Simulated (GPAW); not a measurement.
**Ni3Pt in GPAW: the effect of starting spin order**

Ni3Pt:

```
Pt Ni
1.0
     3.62457    0.00000    0.00000
     0.00000    3.62457    0.00000
     0.00000    0.00000    3.62457
Pt Ni
1 3
Direct
  0.00000 0.00000 0.00000
  0.50000 0.50000 0.00000
  0.00000 0.50000 0.50000
  0.50000 0.00000 0.50000
```

The cell comes from a database or a generator and needn't be the stable form of this composition.

Alike in all runs:

| Quantity | Value |
| --- | --- |
| Program | GPAW 26.7.0 |
| Task | single point |
| Functional | PBEsol |
| Potentials or basis | PAW data sets generated in the run's folder for this functional |
| Cutoff | 600 eV |
| Basis | pw |
| k mesh | 7 × 7 × 7 |
| Occupations | fermi-dirac, width 0.05 eV |

| starting spin order | spin | starting moments | energy over the lowest run (meV/atom) | final net moment (μB) | final largest site moment (μB) |
| --- | --- | --- | --- | --- | --- |
| nm | no spin polarisation | - | ? | ? | ? |
| fm | collinear spin, ferromagnetic start | [0.0, 1.0, 1.0, 1.0] μB | 0.0 | 2.07 | 0.63 |
| afm | collinear spin, antiferromagnetic start | [0.0, 1.0, -1.0, 1.0] μB | 0.0 | 2.07 | 0.63 |
| fm  larger moments | collinear spin, ferromagnetic start | [0.0, 2.5, 2.5, 2.5] μB | 0.0 | 2.07 | 0.63 |
| afm larger moments | collinear spin, antiferromagnetic start | [0.0, 2.5, -2.5, 2.5] μB | 0.0 | 2.07 | 0.63 |

Task: What does the run with starting spin order nm give?

Result: Energy over the lowest run 25.7 meV/atom; final net moment 0.00 μB; final largest site moment 0.00 μB.

Time and hardware: 5 timed runs behind this (PBEsol single point; inputs of 4 atoms) needed 31 s to 2.6 min of wall time each (median 61 s), on one thread of Intel Xeon 6975P-C (Granite Rapids). The hosts were shared, so the times are rough.
